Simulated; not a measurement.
# NaScO₂: a faulty run and its cure

The input below was meant for crystalline NaScO₂, with PBE, plane waves and PAW.

```yaml
crystal:
  lattice:
    - [0.8376876002, 0.4836391615, 2.8699014994]
    - [-0.8376876002, 0.4836391615, 2.8699014994]
    - [0.0, -0.967278323, 2.8699014994]
  atoms:
    - { symbol: Na, position: [0.5, 0.5, 0.5] }
    - { symbol: Sc, position: [0.0, 0.0, 0.0] }
    - { symbol: O, position: [0.262, 0.262, 0.262] }
    - { symbol: O, position: [0.738, 0.738, 0.738] }
basis:
  ecutwfc: 420
kpoints:
  mp_grid: { grid: [9, 9, 9] }
hamiltonian:
  xc: pbe
scf:
  occupations: { method: gaussian, width: 0.1 }
output:
  forces: true
  stress: true
  eigenvalues: true
```

Output, shortened (HF is the Harris–Foulkes energy, dr2 the density residual in eV):

```text
basis.fft_grid_basis auto: the FFT boxes are laid along the combinations [[1, 0, -1], [0, 1, -1], [0, 0, 1]] of the cell's own vectors, 1.675, 1.675 and 3.029 Å long. The dense box has 15×15×24 points. Along the cell's own vectors, as sized, it would have 24×24×24, 2.56 times as many. Of the 12 symmetry operations that the crystal satisfies within crystal.symmetry.tolerance (time reversal apart …
Pseudopotential: Na, paw, valence charge 9, recommended cutoff 420 eV (normal)
Pseudopotential: Sc, paw, valence charge 11, recommended cutoff 420 eV (normal)
Pseudopotential: O, paw, valence charge 6, recommended cutoff 420 eV (normal)
Crystal: 4 atoms, lattice volume = 6.976 Å³
Basis set: ecut = 420 eV, 141 PW (Γ), FFT grids on a1−a3, a2−a3, a3, exchange–correlation on 30×30×48 points (8 copies of the dense FFT grid, shifted against one another)
Bands: 20, of which v1, the nominal top of the filled ones, is band 16 counted from 1 (15 counted from 0)
Symmetry: 12 space group operations
Space group: R-3m (ITA 166), of the structure as read, at distance tolerance 1.9e-5 Å
k-points: 85 of 729
Initial density: superposition of atomic densities, corrected by the library's trained network
SCF iter   1: HF=-4604.329481 eV  Δρ=2.14e0  dr2=3.24e2
SCF iter   2: HF=-4521.890089 eV  Δρ=9.43e-1  dr2=7.35e1
SCF iter   3: HF=-4506.504807 eV  Δρ=2.68e-1  dr2=4.77e0
SCF iter   4: HF=-4507.015222 eV  Δρ=7.89e-2  dr2=1.79e-1
   ...
SCF iter   7: HF=-4507.249343 eV  Δρ=6.96e-4  dr2=2.58e-5
SCF iter   8: HF=-4507.249347 eV  Δρ=1.67e-4  dr2=1.36e-6
SCF iter   9: F=-4507.249346 eV  HF=-4507.249346 eV  Δρ=2.86e-5  dr2=2.41e-8
Error: refused after 9 iterations: one_centre_occupation = 3.96e0 (threshold 2.00e0); read on the Na atom at site 0 (counted from 0), in its partial waves of l = 1. The loop had accepted its state. The figure is how many electrons the atom's PAW partial-wave expansion lays in one spin orbital inside its sphere …
```

Problem. Name the fault and the cure.

Solution. The fault is lattice vectors converted from bohr twice. Every length is 0.529 of its true value, so the cell is crushed to 15 % of its volume. The cure is the vectors in angstrom.

The change to the input (which also takes the smearing of the reference run):

```diff
 crystal:
   lattice:
-    - [0.8376876002, 0.4836391615, 2.8699014994]
-    - [-0.8376876002, 0.4836391615, 2.8699014994]
-    - [0.0, -0.967278323, 2.8699014994]
+    - [1.5830007733, 0.9139459226, 5.42333]
+    - [-1.5830007733, 0.9139459226, 5.42333]
+    - [0.0, -1.8278918452, 5.42333]
 scf:
-  occupations: { method: gaussian, width: 0.1 }
+  occupations: { method: gaussian, width: 0.02 }
```

The mended run converges, with a pressure of -0.68 GPa, a largest force of 0.829 eV/Å, a gap on the mesh of 3.81 eV.

Of two timed runs behind this (inputs of 4 atoms; 1 unconverged or failed), the shorter lasted 1.8 s of wall time and the longer 2.9 s, on 2 threads (processor not recorded). The program was a development build.
